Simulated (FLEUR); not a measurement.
Crystal: TlCl.

```
Tl Cl
1.0
     0.00000    3.21955    3.21955
     3.21955    0.00000    3.21955
     3.21955    3.21955    0.00000
Tl Cl
1 1
Cartesian
  0.0000 0.0000 0.0000
  3.2196 3.2196 3.2196
```

The cell comes from a database or a generator and needn't be the stable form of this composition.

```yaml
Program: FLEUR MaX-R8.1 (later development tree)
Task: single point
Functional: PBE
Potentials_or_basis: all-electron
Basis: FLAPW
Kmax: 3.8 1/bohr
k_mesh: 7 × 7 × 7
Occupations: fermi-dirac, width 0.05 eV
Spin: no spin polarisation
Gmax: 11.8 1/bohr
Muffin-tin_radii: Tl 2.66, Cl 2.34 bohr
lmax: Tl 11, Cl 11
Local_orbitals_a_species: Tl 5, Cl 4
Max_iterations: 60
Mixing_factor: 0.05
Mixer: Anderson
Mixer_history: 15
Density_convergence: 1e-05 me/bohr^3
```

On this cell: largest force zero by symmetry; band gap on the k mesh 2.72 eV, direct.

The same run follows on a disturbed copy (atoms moved at random, drawn with an rms of 0.05 Å):

```
CELL_PARAMETERS angstrom
0.00000 3.21955 3.21955
3.21955 0.00000 3.21955
3.21955 3.21955 0.00000
ATOMIC_POSITIONS crystal
Tl 0.99867 0.00773 0.98761
Cl 0.50642 0.50327 0.49415
```

Problem. What does the disturbed cell give?

Solution. The energy moves by +0.3 meV/atom; largest force 0.029 eV/Å; band gap on the k mesh 2.72 eV, direct.

Forces on the atoms (eV/Å):
```
Tl   0.004  0.027  0.006
Cl  -0.004 -0.028 -0.006
```

Caveats: spin-orbit coupling is left out, which as a rule narrows the gap of such compounds by several tenths of an eV; an odd mesh through Γ misses points on the zone boundary, where band edges often lie.

Run times: of two timed runs behind this (PBE single point; inputs of 2 atoms), the shorter took 64 s of wall time and the longer 21 min, on one thread of Arm Neoverse V1. Launch command: `inpgen -f crystal.txt -profile fastHighL; fleur_MPI`. The hosts were shared with other jobs.
